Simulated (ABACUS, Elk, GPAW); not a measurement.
**ZnS: equilibrium volume by level of theory**

```cif
data_structure
_symmetry_space_group_name_H-M 'F-43m'
_symmetry_Int_Tables_number 216
_cell_length_a 5.4040
_cell_length_b 5.4040
_cell_length_c 5.4040
_cell_angle_alpha 90.000
_cell_angle_beta 90.000
_cell_angle_gamma 90.000
_cell_volume 157.81
loop_
_atom_site_label
_atom_site_type_symbol
_atom_site_symmetry_multiplicity
_atom_site_Wyckoff_symbol
_atom_site_fract_x
_atom_site_fract_y
_atom_site_fract_z
_atom_site_occupancy
Zn1 Zn 4 c 0.25000 0.25000 0.25000 1
S1 S 4 a 0.00000 0.00000 0.00000 1
```

| rung | level | program and potentials | cutoff (eV) | k mesh | smearing | core time | chip | equilibrium volume (Å³/atom) | miss | notes |
| --- | --- | --- | --- | --- | --- | --- | --- | --- | --- | --- |
| GGA + dispersion | revPBE+D3(zero damping) | GPAW, the program's PAW data sets (release 1.2.1) made for this functional | 600 | 7 × 7 × 7 | fermi-dirac 0.05 | 59 s | Intel Xeon Platinum 8488C Sapphire Rapids | 19.28 | -2.5 % | - |
| GGA + dispersion | PBEsol+D4 | GPAW, PAW data sets generated for this functional | 600 | 7 × 7 × 7 | fermi-dirac 0.05 | 63 s | Intel Xeon Platinum 8488C Sapphire Rapids | 18.88 | -4.6 % | - |
| GGA + dispersion | PBEsol+D3(zero damping) | GPAW, PAW data sets generated for this functional | 600 | 7 × 7 × 7 | fermi-dirac 0.05 | 96 s | Intel Xeon Platinum 8259CL Skylake/Cascade Lake | 18.72 | -5.4 % | - |
| GGA | PW91 | GPAW, PAW data sets generated for this functional | 600 | 7 × 7 × 7 | fermi-dirac 0.05 | 1.8 min | Intel Xeon Platinum 8259CL Skylake/Cascade Lake | 20.08 | +1.5 % | - |
| GGA | PBEsol | ABACUS, PseudoDojo NC SR 0.4.1 PBEsol standard, plane waves | 1143 | 9 × 9 × 9 | fermi-dirac 0.05 | - | Intel Xeon 6975P-C Granite Rapids | 19.20 | -2.9 % | - |
| GGA | PBE | GPAW, SG15 ONCV 1.2 | 1100 | 7 × 7 × 7 | fermi-dirac 0.05 | 3.4 min | Intel Xeon Platinum 8259CL Skylake/Cascade Lake | 20.22 | +2.2 % | - |
| GGA | PBEsol | Elk, all-electron APW+lo, large basis | - | 9 × 9 × 9 | fermi-dirac 0.05 | - | Arm Neoverse V2 | (a) | ? | - |

Times are single runs on shared hosts and different chips, so they are rough; meshes, cutoffs and the tasks' sizes weigh on the time. Task: equation of state. All rows: no spin polarisation. Smearing widths are in eV. Meshes differ between rows, which moves values too. Meshes are those of the run's cell of 2 atoms unless a note names another. Misses use the values as printed. Runs on faulty files, with rough fits or with known faults for this quantity aren't shown. No row holds spin-orbit coupling.

Measured: 19.78 Å³/atom at 300 K (a printed reference work). The runs are for a static lattice.

Task: Estimate the value left out from the other rows.

Result: (a) 19.22 Å³/atom, miss -2.8 %.
